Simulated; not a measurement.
**Cs₂PdI₂Br₄, a database entry at a rescaled volume**

```
Pd I Cs Br
1.0
    -4.24669    4.24669    4.54467
     4.24669   -4.24669    4.54467
     4.24669    4.24669   -4.54467
Pd I Cs Br
1 2 2 4
Direct
  0.00000 0.00000 0.00000
  0.34815 0.34815 0.00000
  0.65185 0.65185 0.00000
  0.75000 0.25000 0.50000
  0.25000 0.75000 0.50000
  0.20356 0.20356 0.40712
  0.20356 0.79644 0.00000
  0.79644 0.79644 0.59288
  0.79644 0.20356 0.00000
```

The numbers come from plane-wave PAW DFT: PBE, no spin polarisation, 420 eV, 6×6×6 Γ-centred k points, fermi-dirac occupations (width 0.1 eV). Nothing was relaxed.

Task: What does the stress say?

Result: The pressure is 1.3 GPa (compression positive), so with the atoms held at these fractions the cell would first expand.

Task: What do density and ELF say about some of the short contacts?

Result: Pd–Br at 2.44 Å: least valence density 0.54 e/Å³ and ELF 0.30 there. I–I at 2.76 Å: least valence density 0.45 e/Å³ and ELF 0.60 there. I–Pd at 3.16 Å: least valence density 0.16 e/Å³ and ELF 0.18 there. Both are smooth PAW fields, read partly inside the augmentation spheres.

Task: Which element gives electrons and which takes them?

Result: Bader charges in e: Cs +0.84, Pd +0.38, I -0.09, Br -0.47. In the mean Cs gives up most and Br takes most.

Task: Where is the largest force?

Result: The largest is on I2 (and as large on other atoms): 0.64 eV/Å, components (0.00, 0.00, -0.64). It makes 180° with the line to a nearest neighbour, I3 at 2.76 Å, pointing away from it.

Task: What is the band gap?

Result: The gap is 0.88 eV, indirect (the least direct gap found is 1.05 eV).

Task: Is it stable against the elements?

Result: -0.95 eV an atom against the elements' usual phases (free molecules for gases, crystals otherwise, with no correction for O₂ or N₂), so it is bound against them; other compounds may still compete. Relaxing would lower it.

Task: Which orbitals make up the band edges?

Result: Within 0.7 eV of the edges, the states project mainly on Br p (43 %), I p (36 %) and Pd d (20 %) below the gap and on I p (57 %), Br p (23 %) and Pd d (14 %) above it.

Origin: a database entry at a rescaled volume. Caveats: no spin-orbit coupling, which can shift this gap by tenths of an eV.

Cost: the run behind this (9 atoms in its input) took 3.9 min of wall time on one thread (processor not recorded). The program was a development build.
